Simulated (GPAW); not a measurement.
# Pb (P6_3/mmc) in GPAW: notebook

Runs on Pb. Level: PBEsol. Tasks: relaxation of cell and atoms.

Program: GPAW 26.7.0. These are calculated values, not measurements. Logs are shortened: lines on timing, memory, paths and dates and some standing lists are left out, and cuts for length are marked. The log counts tension as positive stress, the text compression.

**1. The structure**

The structure is hexagonal, space group P6_3/mmc (No. 194). Conventional cell: a = 3.480 Å, b = 3.480 Å, c = 5.590 Å, α = 90.00°, β = 90.00°, γ = 120.00°. Pb (site symmetry -6m2) is surrounded by 12 Pb at 3.44 to 3.48 Å.

This isn't the form of Pb at room conditions, which is fcc.

**2. Relaxation of cell and atoms, PBEsol, target pressure 20 GPa, at which the enthalpy is minimised**

run.py reads:

```python
from ase import Atoms
from ase.filters import FrechetCellFilter
from ase.io import write
from ase.optimize import BFGS
from ase.units import GPa
from gpaw import GPAW, PW, setup_paths

setup_paths.insert(0, '.')

atoms = Atoms(['Pb', 'Pb'],
              cell=[[3.48, 0.0, 0.0],
                    [-1.74, 3.0137684052, 0.0],
                    [0.0, 0.0, 5.59]],
              scaled_positions=[[0.6666666667, 0.3333333333, 0.75],
                                [0.3333333333, 0.6666666667, 0.25]],
              pbc=True)

calc = GPAW(mode=PW(600),
            xc='PBEsol',
            kpts={'size': (7, 7, 4), 'gamma': True},
            occupations={'name': 'fermi-dirac', 'width': 0.05},
            nbands=24,
            convergence={'density': 1e-05, 'forces': 0.0001},
            maxiter=150,
            txt='gpaw.txt')
atoms.calc = calc
opt = BFGS(FrechetCellFilter(atoms, scalar_pressure=20 * GPa), trajectory='relax.traj', logfile='-')
done = opt.run(fmax=0.02, steps=60)
calc.write('gs.gpw')
write('result.traj', atoms)
print('Converged:', done)
print('Cell:', atoms.cell.cellpar().round(4))
print('Volume:', round(atoms.get_volume(), 4))
print(atoms.get_scaled_positions().round(5))
```

Potentials or basis: PAW data sets generated in the run's folder for this functional, pw.

The run is started by

```console
$ gpaw-setup -f PBEsol Pb
$ OMP_NUM_THREADS=1 python run.py
```

gpaw.txt:

```text
__  _  _
 | _ |_)|_||  |
 |__||  | ||/\| - 26.7.0

Input parameters:
  mode=PW(ecut=600.0),
  convergence={'density': 1e-05, 'forces': 0.0001},
  kpts=MonkhorstPack(size=(7, 7, 4), gamma=True),
  maxiter=150,
  nbands=24,
  occupations=Occupations(name='fermi-dirac', width=0.05),
  xc=XC(name='PBEsol')

Diagonalizing LCAO Hamiltonian
Converting LCAO to pw mode

           Pb

        Pb

Atoms  # Å, Bohr magnetons
|   | symbol |         x |        y |        z |    initial magnetic moments |
|---|--------|-----------|----------|----------|-----------------------------|
| 0 |     Pb |  1.740000 | 1.004589 | 4.192500 | ( 0.0000,  0.0000,  0.0000) |
| 1 |     Pb | -0.000000 | 2.009179 | 1.397500 | ( 0.0000,  0.0000,  0.0000) |

Unit cell  # Å
| periodic |         x |        y |        z |  lengths |     angles |
|----------|-----------|----------|----------|----------|------------|
|      yes |  3.480000 | 0.000000 | 0.000000 | 3.480000 |  90.000000 |
|      yes | -1.740000 | 3.013768 | 0.000000 | 3.480000 |  90.000000 |
|      yes |  0.000000 | 0.000000 | 5.590000 | 5.590000 | 120.000000 |

Number of symmetries: 12
Symmetry operations  # r_c * U_cc + t_c -> r_c
|    | kind |            matrix            |
|----|------|------------------------------|
|  0 |  σ   |  1, 1, 0,  0,-1, 0,  0, 0, 1 |
|  1 |  S6  |  1, 1, 0, -1, 0, 0,  0, 0,-1 |
|  2 |  E   |  1, 0, 0,  0, 1, 0,  0, 0, 1 |
|  3 |  C2  |  1, 0, 0, -1,-1, 0,  0, 0,-1 |
|  4 |  C2  |  0, 1, 0,  1, 0, 0,  0, 0,-1 |
|  5 |  C3  |  0, 1, 0, -1,-1, 0,  0, 0, 1 |
|  6 |  S6  |  0,-1, 0,  1, 1, 0,  0, 0,-1 |
|  7 |  σ   |  0,-1, 0, -1, 0, 0,  0, 0, 1 |
[... 151 lines left out ...]
|          5 |        -9.144 |     2.000 |
|          6 |        -9.103 |     2.000 |
|          7 |        -9.103 |     2.000 |
|          8 |        -8.905 |     2.000 |
|          9 |        -8.905 |     2.000 |
|         10 |        -4.112 |     2.000 |
[... 8 lines left out ...]
|         19 |        16.900 |     0.000 |
|         20 |        19.410 |     0.000 |
|        ... |               |           |
|         23 |        20.653 |     0.000 |

No gap
No difference between direct/indirect transitions

Stress tensor  # eV/Ang^3
|         x |         y |        z |
|-----------|-----------|----------|
| -0.004901 | -0.000000 | 0.000000 |
| -0.000000 | -0.004901 | 0.000000 |
|  0.000000 |  0.000000 | 0.001277 |

Forces  # eV/Ang
|        x |        y |        z |
|----------|----------|----------|
|  0.00000 | -0.00000 |  0.00006 |  # Pb   0
| -0.00000 |  0.00000 | -0.00006 |  # Pb   1

Interpolating wave functions to new cell

           Pb

        Pb

Atoms  # Å, Bohr magnetons
|   | symbol |         x |        y |        z |    initial magnetic moments |
|---|--------|-----------|----------|----------|-----------------------------|
| 0 |     Pb |  1.696851 | 0.979677 | 4.083248 | ( 0.0000,  0.0000,  0.0000) |
| 1 |     Pb | -0.000000 | 1.959354 | 1.361082 | ( 0.0000,  0.0000,  0.0000) |

Unit cell  # Å
| periodic |         x |         y |         z |  lengths |     angles |
|----------|-----------|-----------|-----------|----------|------------|
|      yes |  3.393701 |  0.000000 | -0.000000 | 3.393701 |  90.000000 |
|      yes | -1.696851 |  2.939031 | -0.000000 | 3.393701 |  90.000000 |
|      yes |  0.000000 | -0.000000 |  5.444329 | 5.444329 | 120.000000 |

Number of symmetries: 12
Symmetry operations  # r_c * U_cc + t_c -> r_c
|    | kind |            matrix            |
|----|------|------------------------------|
|  0 |  σ   |  1, 1, 0,  0,-1, 0,  0, 0, 1 |
|  1 |  S6  |  1, 1, 0, -1, 0, 0,  0, 0,-1 |
|  2 |  E   |  1, 0, 0,  0, 1, 0,  0, 0, 1 |
|  3 |  C2  |  1, 0, 0, -1,-1, 0,  0, 0,-1 |
|  4 |  C2  |  0, 1, 0,  1, 0, 0,  0, 0,-1 |
|  5 |  C3  |  0, 1, 0, -1,-1, 0,  0, 0, 1 |
|  6 |  S6  |  0,-1, 0,  1, 1, 0,  0, 0,-1 |
|  7 |  σ   |  0,-1, 0, -1, 0, 0,  0, 0, 1 |
|  8 |  σ   | -1, 0, 0,  1, 1, 0,  0, 0, 1 |
|  9 |  i   | -1, 0, 0,  0,-1, 0,  0, 0,-1 |
| 10 |  C3  | -1,-1, 0,  1, 0, 0,  0, 0, 1 |
| 11 |  C2  | -1,-1, 0,  0, 1, 0,  0, 0,-1 |
[... 166 lines left out ...]
No gap
No difference between direct/indirect transitions

Stress tensor  # eV/Ang^3
|         x |         y |         z |
|-----------|-----------|-----------|
| -0.035355 |  0.000000 |  0.000000 |
|  0.000000 | -0.035355 |  0.000000 |
|  0.000000 |  0.000000 | -0.027754 |

Forces  # eV/Ang
|       x |       y |        z |
|---------|---------|----------|
| 0.00000 | 0.00000 |  0.00011 |  # Pb   0
| 0.00000 | 0.00000 | -0.00011 |  # Pb   1

Interpolating wave functions to new cell

           Pb

        Pb

Atoms  # Å, Bohr magnetons
|   | symbol |         x |        y |        z |    initial magnetic moments |
|---|--------|-----------|----------|----------|-----------------------------|
| 0 |     Pb |  1.601788 | 0.924793 | 3.835669 | ( 0.0000,  0.0000,  0.0000) |
| 1 |     Pb | -0.000000 | 1.849585 | 1.278549 | ( 0.0000,  0.0000,  0.0000) |

Unit cell  # Å
| periodic |         x |         y |         z |  lengths |     angles |
|----------|-----------|-----------|-----------|----------|------------|
|      yes |  3.203576 | -0.000000 | -0.000000 | 3.203576 |  90.000000 |
|      yes | -1.601788 |  2.774378 | -0.000000 | 3.203576 |  90.000000 |
|      yes |  0.000000 | -0.000000 |  5.114218 | 5.114218 | 120.000000 |

Number of symmetries: 12
Symmetry operations  # r_c * U_cc + t_c -> r_c
|    | kind |            matrix            |
|----|------|------------------------------|
|  0 |  σ   |  1, 1, 0,  0,-1, 0,  0, 0, 1 |
|  1 |  S6  |  1, 1, 0, -1, 0, 0,  0, 0,-1 |
|  2 |  E   |  1, 0, 0,  0, 1, 0,  0, 0, 1 |
|  3 |  C2  |  1, 0, 0, -1,-1, 0,  0, 0,-1 |
|  4 |  C2  |  0, 1, 0,  1, 0, 0,  0, 0,-1 |
|  5 |  C3  |  0, 1, 0, -1,-1, 0,  0, 0, 1 |
|  6 |  S6  |  0,-1, 0,  1, 1, 0,  0, 0,-1 |
|  7 |  σ   |  0,-1, 0, -1, 0, 0,  0, 0, 1 |
|  8 |  σ   | -1, 0, 0,  1, 1, 0,  0, 0, 1 |
|  9 |  i   | -1, 0, 0,  0,-1, 0,  0, 0,-1 |
| 10 |  C3  | -1,-1, 0,  1, 0, 0,  0, 0, 1 |
| 11 |  C2  | -1,-1, 0,  0, 1, 0,  0, 0,-1 |
[... 384 lines left out ...]
No gap
No difference between direct/indirect transitions

Stress tensor  # eV/Ang^3
|         x |         y |         z |
|-----------|-----------|-----------|
| -0.123025 | -0.000000 |  0.000000 |
| -0.000000 | -0.123025 | -0.000000 |
| -0.000000 |  0.000000 | -0.116281 |

Forces  # eV/Ang
|        x |       y |        z |
|----------|---------|----------|
| -0.00000 | 0.00000 | -0.00010 |  # Pb   0
|  0.00000 | 0.00000 |  0.00010 |  # Pb   1

Interpolating wave functions to new cell

           Pb

        Pb

Atoms  # Å, Bohr magnetons
|   | symbol |         x |        y |        z |    initial magnetic moments |
|---|--------|-----------|----------|----------|-----------------------------|
| 0 |     Pb |  1.620842 | 0.935793 | 3.875900 | ( 0.0000,  0.0000,  0.0000) |
| 1 |     Pb | -0.000000 | 1.871587 | 1.291963 | ( 0.0000,  0.0000,  0.0000) |

Unit cell  # Å
| periodic |         x |        y |        z |  lengths |     angles |
|----------|-----------|----------|----------|----------|------------|
|      yes |  3.241683 | 0.000000 | 0.000000 | 3.241683 |  90.000000 |
|      yes | -1.620842 | 2.807380 | 0.000000 | 3.241683 |  90.000000 |
|      yes |  0.000000 | 0.000000 | 5.167863 | 5.167863 | 120.000000 |
[... 830 lines left out ...]
No gap
No difference between direct/indirect transitions

Stress tensor  # eV/Ang^3
|         x |         y |         z |
|-----------|-----------|-----------|
| -0.125089 | -0.000000 |  0.000000 |
| -0.000000 | -0.125089 |  0.000000 |
|  0.000000 |  0.000000 | -0.125066 |

Forces  # eV/Ang
|       x |        y |        z |
|---------|----------|----------|
| 0.00000 |  0.00000 |  0.00001 |  # Pb   0
| 0.00000 | -0.00000 | -0.00001 |  # Pb   1

# Writing to gs.gpw (mode='')
```

Wall time 53 s (1 thread of AMD EPYC 9R45 (Zen 5), shared host); peak memory 0.3 GiB.

What came out:

* Free energy: -7.8725 eV
* Relaxed volume: 23.50 Å³/atom
* Relaxed cell: a = 3.246 Å, b = 3.246 Å, c = 5.151 Å, α = 90.00°, β = 90.00°, γ = 120.00°
* Space group after relaxing (to 0.05 Å): P6_3/mmc (No. 194)
* Energy change on relaxing (the enthalpy is what falls): +301.8 meV/atom
* Ionic steps: 8
* Pressure after relaxing: 20.0 GPa
* Band gap on the k mesh: none (metal or under the smearing width)

Step by step:
| step | energy change (eV) | largest force (eV/Å) | pressure (GPa) | volume (Å³) |
| --- | --- | --- | --- | --- |
| 1 | 0.0000 | 0.0001 | 0.46 | 58.63 |
| 2 | 0.0717 | 0.0001 | 5.26 | 54.30 |
| 3 | 0.8215 | 0.0001 | 24.93 | 45.45 |
| 4 | 0.5744 | 0.0001 | 19.35 | 47.25 |
| 5 | 0.6011 | 0.0000 | 19.97 | 47.03 |
| 6 | 0.6065 | 0.0000 | 20.11 | 46.99 |
| 7 | 0.6072 | 0.0000 | 20.13 | 46.98 |
| 8 | 0.6035 | 0.0000 | 20.04 | 47.01 |

Final structure:
```
CELL_PARAMETERS angstrom
3.24630 0.00000 0.00000
-1.62315 2.81137 0.00000
0.00000 0.00000 5.15061
ATOMIC_POSITIONS crystal
Pb 0.66667 0.33333 0.75000
Pb 0.33333 0.66667 0.25000
```

Levels at points of the mesh, in eV from the Fermi level:
```tsv
k point	band 12	band 13	band 14	band 15	band 16	band 17
(0.00, 0.00, 0.00)	-8.00	-5.59	6.64	6.64	9.11	9.11
(0.00, 0.00, 0.50)	-12.13	1.67	1.67	7.80	7.80	7.80
```

Caveat: the real-space grid changes only in steps as the cell moves; the volume moved by over 15 % at a fixed basis, so the end points are rough. Spin-orbit coupling is left out, which matters for the levels of Pb.

**3. Relaxation of cell and atoms, PBEsol, target pressure 30 GPa, at which the enthalpy is minimised**

Edit run.py of step 2 so:

```diff
@@ -26,3 +26,3 @@
 atoms.calc = calc
-opt = BFGS(FrechetCellFilter(atoms, scalar_pressure=20 * GPa), trajectory='relax.traj', logfile='-')
+opt = BFGS(FrechetCellFilter(atoms, scalar_pressure=30 * GPa), trajectory='relax.traj', logfile='-')
 done = opt.run(fmax=0.02, steps=60)
```

Potentials or basis: PAW data sets generated in the run's folder for this functional, pw.

The run is started by

```console
$ gpaw-setup -f PBEsol Pb
$ OMP_NUM_THREADS=1 python run.py
```

It took 56 s on 1 thread of AMD EPYC 9R45 (Zen 5), shared host; peak memory 0.3 GiB.

It converged, with:

* Free energy: -7.4184 eV
* Relaxed volume: 22.04 Å³/atom
* Relaxed cell: a = 3.177 Å, b = 3.177 Å, c = 5.042 Å, α = 90.00°, β = 90.00°, γ = 120.00°
* Space group after relaxing (to 0.05 Å): P6_3/mmc (No. 194)
* Energy change on relaxing (the enthalpy is what falls): +528.8 meV/atom
* Ionic steps: 8
* Pressure after relaxing: 30.0 GPa
* Band gap on the k mesh: none (metal or under the smearing width)

The path:
```
step  energy change (eV)  largest force (eV/Å)  pressure (GPa)  volume (Å³)
   1              0.0000                0.0001            0.46        58.63
   2              0.1601                0.0000            8.44        52.21
   3              1.4802                0.0000           38.81        42.10
   4              0.9980                0.0000           28.76        44.40
   5              1.0535                0.0000           29.94        44.09
   6              1.0606                0.0000           30.10        44.06
   7              1.0618                0.0000           30.12        44.05
   8              1.0575                0.0000           30.04        44.07
```

Final structure:
```xyz
2
Lattice="3.1770 0.0000 0.0000 -1.5885 2.7514 0.0000 0.0000 0.0000 5.0417" Properties=species:S:1:pos:R:3 pbc="T T T"
Pb    1.5885    0.9171    3.7812
Pb    0.0000    1.8343    1.2604
```

Levels at points of the mesh, in eV from the Fermi level:
```tsv
k point	band 12	band 13	band 14	band 15	band 16	band 17
(0.00, 0.00, 0.00)	-8.03	-5.99	7.07	7.07	9.23	9.70
(0.00, 0.00, 0.50)	-12.61	1.87	1.87	8.29	8.29	8.29
```

Caveat: the real-space grid changes only in steps as the cell moves; the volume moved by over 15 % at a fixed basis, so the end points are rough.
